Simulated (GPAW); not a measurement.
Crystal: CuO (Tenorite).

```
CELL_PARAMETERS angstrom
2.34185 -1.71130 0.00000
2.34185 1.71130 0.00000
-0.85003 0.00000 5.05787
ATOMIC_POSITIONS crystal
Cu 0.50000 0.00000 0.50000
Cu 0.00000 0.50000 0.00000
O 0.41840 0.58160 0.75000
O 0.58160 0.41840 0.25000
```

Base run:

* Program: GPAW 26.7.0
* Functional: PBE
* Potentials or basis: PAW data sets generated in the run's folder for this functional
* Cutoff: 650 eV
* Basis: pw
* k mesh: 8 × 8 × 4
* Occupations: fermi-dirac, width 0.01 eV
* Spin: no spin polarisation
* Hubbard terms: Cu d U = 3.5 eV

Its results: band gap on the k mesh none (metal or under the smearing width); pressure 5.0 GPa; largest force 0.110 eV/Å.

Q: The run is repeated on the same cell with these changes: functional from PBE to PBEsol; hubbard terms from Cu d U = 3.5 eV to Cu d U = 4.5 eV. What comes out?

A: Band gap on the k mesh none (metal or under the smearing width); pressure -3.4 GPa; largest force 0.184 eV/Å.

Several settings changed at once, so the effect can't be laid on one alone.

Caveats: the cutoff is short for stress and forces, so pressures can be off by a GPa or more; the run has no spin polarisation; U without spin polarisation on a metal has little footing.

Not every run made on this cell is shown here.

Wall-clock times with 4 atoms in the input: PBE+U single point, 1.7 min on one thread of Intel Xeon Platinum 8375C (Ice Lake); PBEsol+U single point, 2.7 min on one thread of Arm Neoverse V1. This isn't a like-for-like benchmark. The hosts were shared, so the times are rough.
